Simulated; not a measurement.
Runs of the program on HgTe (Coloradoite). It takes space group F-43m (No. 216, cubic). The conventional cell has a = 6.429 Å, b = 6.429 Å, c = 6.429 Å, α = 90.00°, β = 90.00°, γ = 90.00°. Around Hg (site symmetry -43m) lie 4 Te at 2.78 Å. Te (site symmetry -43m) is surrounded by 4 Hg at 2.78 Å.

```tsv
task	level	potentials or basis	spin	cell	k mesh	cutoff (eV)	points for each segment of the path	atoms under strain	mesh quality	gap on the mesh (eV)	pressure (GPa)	V0 of scaled cells (Å³/atom)	relaxed volume (Å³/atom)	B0 (GPa)
relaxation of cell and atoms	RPBE	built-in PAW	off	relaxed	7 × 7 × 7	420	-	-	not flagged	-	0.0	-	38.59	-
band structure	PBE	built-in PAW	SOC, no magnetisation	as given	7 × 7 × 7	420	14	-	not flagged	none	4.1	-	-	-
elastic constants	LDA	built-in PAW	off	as given	6 × 6 × 6	420	-	relaxed	not flagged	none	0.2	-	-	-
band structure	SVWN5	built-in PAW	off	as given	7 × 7 × 7	420	14	-	not flagged	none	0.1	-	-	-
equation of state	PBEsol+D3(BJ)	built-in PAW	off	as given	7 × 7 × 7	420	-	-	not flagged	-	-	(c)	-	(a)
equation of state	r2SCAN0	built-in PAW	off	as given	4 × 4 × 4	500	-	-	coarse	-	-	34.82	-	44
single point	PBE	built-in PAW	off	as given	7 × 7 × 7	350	-	-	not flagged	none	4.6	-	-	-
relaxation of cell and atoms	BLYP+D4	built-in PAW	off	relaxed	7 × 7 × 7	420	-	-	not flagged	none	0.0	-	(b)	-
relaxation of cell and atoms	revPBE+D3(BJ)	built-in PAW	off	relaxed	7 × 7 × 7	420	-	-	not flagged	none	0.0	-	34.60	-
```

Alike in all rows: smearing fermi-dirac 0.05 eV.

**Question.** Estimate the missing entries.

**Answer.** (a) 48; (b) 36.05; (c) 33.23.

Caveats: some runs use coarse meshes; the PAW data sets come from PBE, with cores solved anew for the run's functional, which leaves a small shift of forces and pressure (some runs); the plane-wave basis is chosen anew once the cell has moved, so the energies of steps on either side of that aren't comparable (some runs); pairwise dispersion overbinds metals, which lowers pressure and volume (some runs); the volume moved by over 15 % (some runs); the volume moved by +16 % from the deposited cell, more than functionals usually miss (some runs); elastic constants of metals need much finer meshes, so these are rough (some runs); spin-orbit coupling is left out, which moves the levels of the heavy elements (some runs).

A k mesh can miss the band edges, and rows without SOC leave out spin-orbit coupling on Hg, Te.

A gap of «none» marks a metal or a gap under the smearing width.

Timing: 9 timed runs behind this (inputs of 2 atoms) took 1.3 s to 3.2 min of wall time each (median 9.2 s), on 2 threads of Intel Xeon Platinum 8259CL (Skylake/Cascade Lake) or Intel Xeon Platinum 8375C (Ice Lake). Of these: PBE single point, 1.3 s; RPBE cell relaxation, 8.7 s; PBEsol+D3(BJ) equation of state, 9.2 s; BLYP+D4 cell relaxation, 10 s; LDA elastic-constant run, 18 s; r2SCAN0 equation of state, 3.2 min. The times give a sense of scale, and aren't a controlled comparison. The hosts were shared, so the times are rough. The program was a development build.
